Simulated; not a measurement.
# NaBi (P1): convergence with xc grid

Aim: find how far xc grid must go before the results for NaBi settle, at LDA. This setting moves, with any that are tied to it; all else stays.

All numbers are computed with an electronic-structure code; they aren't measurements. Logs are shortened: lines on timing, memory, paths and dates and some standing lists are left out, and cuts for length are marked.

### Step 1. The cell of the first run

The typed cell holds 2 atoms: a = 3.405 Å, b = 3.405 Å, c = 4.867 Å, α = 90.00°, β = 90.00°, γ = 90.00°.

The cell is a database's computed one.

The cell isn't the ideal one: atoms moved at random, drawn with an rms of 0.02 Å.

### Step 2. With xc grid 1

input.yaml

```yaml
crystal:
  lattice:
    - [3.40520362, 0.0, 0.0]
    - [0.0, 3.40520362, 0.0]
    - [0.0, 0.0, 4.86713862]
  atoms:
    - { symbol: Bi, position: [0.001467, 0.006794, 0.001943] }
    - { symbol: Na, position: [0.502012, 0.495164, 0.495902] }
kpoints:
  mp_grid: { grid: [5, 5, 4] }
scf:
  occupations: { method: fermi_dirac, width: 0.05 }
hamiltonian:
  xc: lda
  pseudopotentials: { kind: all_electron, lapw: { basis_error: 0.001 } }
output:
  forces: true
  stress: true
  eigenvalues: true
basis:
  xc_grid: 1
```

Potentials or basis: all-electron LAPW, scalar-relativistic.

Run with:

```sh
dft run input.yaml --threads 1 --pin off --max-ram 3072MiB --backend cpu --events-out ev --progress --plain --runs-dir out
```

Log:

```text
Warning: RAYON_NUM_THREADS=1 ignored (pool sized by the plan → 1); use --threads N
LAPW: plane waves up to 6.540 Å⁻¹, error target 1.0e-3 eV per atom; small_component_spin mean_spin; Na in spheres of 1.679 Å, 9 of its electrons in bands, Dirac shells []; Bi in spheres of 1.703 Å, 37 of its electrons in bands, Dirac shells [] (how accurate: hamiltonian.pseudopotentials.lapw.basis_error, Limitations)
Engine: dft, aarch64-unknown-linux-gnu
Pseudopotentials: kind: all_electron
Pseudopotential: Bi, LAPW, valence charge 37, lapw/all_electron/scalar/gaussian/Bi, Koelling and Harmon's equation, gaussian nucleus
Pseudopotential: Na, LAPW, valence charge 9, lapw/all_electron/scalar/gaussian/Na, Koelling and Harmon's equation, gaussian nucleus
Functional definition: SPW92
  exchange = slater_x
  correlation = pw_c
Crystal: 2 atoms, lattice volume = 56.436 Å³
Basis set: ecut = 162.96881435165872 eV, 263 PW (Γ), exchange–correlation at level 1
Bands: 28, of which v1, the nominal top of the filled ones, is band 23 counted from 1 (22 counted from 0)
Symmetry: 1 space group operations
Space group: P1 (ITA 1), of the structure as read, at distance tolerance 3.8e-5 Å
k-points: 51 of 100 (time reversal used)
Non-local potential: Bi, projectors of the file, none
Non-local potential: Na, projectors of the file, none
Initial density: superposition of atomic densities (chi_scale 0.1, normalization cell, long waves kept (reshape's long-wave potential 0.00 eV rms))
Initial wavefunctions: plane waves of lowest kinetic energy (no species holds an atomic orbital)
Functional: x = slater, c = lda
iter 1 solved again at ethr=1.53e-4 eV; its pass at ethr=1.00e-1 eV (dr2=7.05e-2 eV) is discarded
SCF iter   1: F=—  HF=-589796.365792 eV  |F-HF|=—  |Δ(HF+E_count)|=         —  Δρ=8.50e-3  dr2=7.07e-2  ethr=1.53e-4  ⟨swp⟩=3.0  Hψ=9259  notcnv=0
preconditioner: auto → LDOS  [insulator: Δε(μ)=0.161 eV  Ē_g=23.083 eV  σ=0.050 eV  W_gap=0.65  n_scr=20 (ndim 8)  ℏωp=23.2 eV  f_vac=0.043  D(μ)=1.91/eV (n_scr^D=14)  ε∞_Penn≈2.0  β→1.0]
SCF iter   2: F=—  HF=-589796.339165 eV  |F-HF|=—  |Δ(HF+E_count)|=   2.66e-2  Δρ=3.18e-3  dr2=1.72e-2  ethr=1.53e-4  ⟨swp⟩=2.0  Hψ=4426  notcnv=0
SCF iter   3: F=—  HF=-589796.325858 eV  |F-HF|=—  |Δ(HF+E_count)|=   1.33e-2  Δρ=1.85e-3  dr2=3.18e-3  ethr=3.73e-5  ⟨swp⟩=2.6  Hψ=4349  notcnv=0
SCF iter   4: F=—  HF=-589796.323650 eV  |F-HF|=—  |Δ(HF+E_count)|=         —  Δρ=9.52e-4  dr2=8.25e-4  ethr=6.92e-6  ⟨swp⟩=2.0  Hψ=4194  notcnv=0
the basis was enlarged: its passes take 130.3 KiB over the memory plan, 1 of 1 planned eigensolver slots
SCF iter   5: F=—  HF=-589796.323384 eV  |F-HF|=—  |Δ(HF+E_count)|=   2.66e-4  Δρ=2.97e-4  dr2=1.21e-4  ethr=1.79e-6  ⟨swp⟩=2.0  Hψ=4194  notcnv=0
iter 6 solved again at ethr=6.54e-9 eV; its pass at ethr=2.63e-7 eV (dr2=3.01e-6 eV) is discarded
SCF iter   6: F=—  HF=-589796.323355 eV  |F-HF|=—  |Δ(HF+E_count)|=   2.89e-5  Δρ=6.18e-5  dr2=3.00e-6  ethr=6.54e-9  ⟨swp⟩=2.0  Hψ=7114  notcnv=0
SCF iter   7: F=—  HF=-589796.323354 eV  |F-HF|=—  |Δ(HF+E_count)|=   1.11e-6  Δρ=1.99e-5  dr2=1.66e-7  ethr=6.52e-9  ⟨swp⟩=2.1  Hψ=4197  notcnv=0
SCF iter   8: F=-589796.323354 eV  HF=-589796.323354 eV  |F-HF|=1.98e-9  |Δ(HF+E_count)|=   7.78e-8  Δρ=4.68e-6  dr2=1.26e-8  ethr=3.62e-10  ⟨swp⟩=3.0  Hψ=4271  notcnv=0
SCF 1 converged in 8 iterations: F = -589796.323354 eV  dr2 = 1.26e-8
SCF converged after 8 iterations
Free energy (F): -589796.323354 eV
Harris-Foulkes:  -589796.323354 eV  (|F-HF|=1.98e-9)
Internal energy: -589796.305737 eV  (E = F + TS)
E sigma→0 (E₀):  -589796.314546 eV
Entropy (-TS):   -0.017616 eV (-8.808 meV/atom)
Fermi energy:    9.595527 eV
--- Per-component energies (eV) ---
  E_band       = -2987.000186
  E_kinetic    = 681875.195520
  E_xc         = -10863.432307
  E_electrostatic = -1260808.068951  (all electrons and nuclei)
  E_smearing   = -0.017616  (= −TS)
  E_closure    = 0.000000  (closes the sum)
  E_atoms      = -589789.827657  (free atoms, spherical and without spin; not in F)
  Σ components = -589796.323354   (vs F -589796.323354, Δ=0.00e0)
  Basis errors (estimates in eV, not in F): energy 1.3e-4 per atom: plane waves 1.1e-4 (5.6e-5 summed), levels above the bands 1.2e-61, relativity 6.3e-9, radial functions 1.8e-5, core shells 1.2e-9; eigenvalues (radial functions only) 3.1e-6; not estimated: angular momenta, meshes, grids; target (lapw.basis_error) 1.0e-3; muffin-tin radii Na 1.679 Å, Bi 1.703 Å
--- Forces (eV/Å), atoms counted from 1 ---
  atom   1  Bi     0.00116961    -0.02486792    -0.05167593
  atom   2  Na    -0.00116966     0.02486919     0.05168083
  max |Σ_I F_I| component: 4.90e-6 eV/Å
--- Stress (GPa, compression-positive) ---
       -1.179502      -0.000384      -0.000688
       -0.000384      -1.187960       0.014651
       -0.000688       0.014651      -0.878250
  P = ⅓ Tr σ = -1.0819 GPa (-10.819 kbar)
--- Band table (eV; the first three rows and the last of 51) ---
  k-point 0: bands = ["-143.2958", "-138.5769", "-138.5769", "-138.5441", "-138.5436", "-138.5235", "-138.5234", "-138.5165", "-81.4418", "-81.4418", "-81.3367", "-42.2692", "-14.7648", "-14.7584", "-14.7583", "-12.9960", "-12.7835", "-12.7761", "-12.7244", "-12.7244", "-2.3798", "7.6393", "10.0495", "12.5072", "12.5072", "15.8676", "16.4328", "20.8818"]
  k-point 1: bands = ["-143.2958", "-138.5769", "-138.5769", "-138.5441", "-138.5436", "-138.5235", "-138.5234", "-138.5165", "-81.4418", "-81.4418", "-81.3367", "-42.2692", "-14.7662", "-14.7587", "-14.7587", "-12.9959", "-12.7835", "-12.7742", "-12.7242", "-12.7242", "-2.2922", "6.2351", "12.4870", "12.5886", "12.5892", "16.0787", "16.7540", "19.3957"]
  k-point 2: bands = ["-143.2958", "-138.5769", "-138.5769", "-138.5441", "-138.5436", "-138.5235", "-138.5234", "-138.5165", "-81.4418", "-81.4418", "-81.3367", "-42.2692", "-14.7677", "-14.7590", "-14.7590", "-12.9958", "-12.7835", "-12.7723", "-12.7240", "-12.7240", "-2.1989", "5.4381", "12.6752", "12.6758", "15.7402", "16.0185", "17.6000", "17.8827"]
  k-point 50: bands = ["-143.2958", "-138.5769", "-138.5769", "-138.5441", "-138.5436", "-138.5235", "-138.5234", "-138.5165", "-81.4430", "-81.4422", "-81.3366", "-42.2661", "-14.8029", "-14.7717", "-14.7588", "-12.8555", "-12.8342", "-12.7782", "-12.7409", "-12.6864", "-0.5874", "6.4175", "8.4135", "10.6483", "12.8550", "14.9745", "16.1222", "17.2164"]
```

Wall time 19 s (1 thread of Arm Neoverse V1, shared host); peak memory 0.3 GiB.

What came out:

```
Free energy            : -589796.3234 eV
Pressure               : -1.1 GPa
Largest force          : 0.057 eV/Å
Band gap on the k mesh : none (metal or under the smearing width)
```

### Step 3. With xc grid 2

Edit input.yaml of step 2 so:

```diff
@@ -20,2 +20,2 @@
 basis:
-  xc_grid: 1
+  xc_grid: 2
```

Potentials or basis: all-electron LAPW, scalar-relativistic.

Run with:

```sh
dft run input.yaml --threads 1 --pin off --max-ram 3072MiB --backend cpu --events-out ev --progress --plain --runs-dir out
```

Run time: 19 s. Hardware: 1 thread of Arm Neoverse V1, shared host; peak memory 0.3 GiB.

Results:

- Free energy: -589796.3234 eV
- Pressure: -1.1 GPa
- Largest force: 0.057 eV/Å
- Band gap on the k mesh: none (metal or under the smearing width)

### Step 4. With xc grid 3

Edit input.yaml of step 3 so:

```diff
@@ -20,2 +20,2 @@
 basis:
-  xc_grid: 2
+  xc_grid: 3
```

Run with:

```sh
dft run input.yaml --threads 1 --pin off --max-ram 3072MiB --backend cpu --events-out ev --progress --plain --runs-dir out
```

Wall time 20 s (1 thread of Arm Neoverse V1, shared host); peak memory 0.3 GiB.

Results (log left out):

| Item | Value |
| --- | --- |
| Free energy | -589796.3234 eV |
| Pressure | -1.1 GPa |
| Largest force | 0.057 eV/Å |
| Band gap on the k mesh | none (metal or under the smearing width) |

### Step 5. With xc grid 4

Edit input.yaml of step 4 so:

```diff
@@ -20,2 +20,2 @@
 basis:
-  xc_grid: 3
+  xc_grid: 4
```

Run with:

```sh
dft run input.yaml --threads 1 --pin off --max-ram 3072MiB --backend cpu --events-out ev --progress --plain --runs-dir out
```

Run time: 20 s. Hardware: 1 thread of Arm Neoverse V1, shared host; peak memory 0.3 GiB.

It converged, with:

```yaml
Free_energy: -589796.3234 eV
Pressure: -1.1 GPa
Largest_force: 0.057 eV/Å
Band_gap_on_the_k_mesh: none (metal or under the smearing width)
```

### Step 6. The series at a glance

```
xc grid  energy less the tightest run, at zero smearing (meV/atom)  SCF cycles  CPU time (s)  peak memory (GiB)
      1                                                       0.00           8            19                0.3
      2                                                       0.00           8            19                0.3
      3                                                       0.00           8            20                0.3
      4                                                       0.00           8            20                0.3
```

Against the tightest run, the energy stays within 1 meV/atom from 1 on. The tightest run that finished is the yardstick and may itself not be fully converged.

Caveats: all runs use coarse meshes; the k mesh is thin for a metal, which can move the energy by tens of meV per atom; spin-orbit coupling is left out, which moves the levels of the heavy elements.
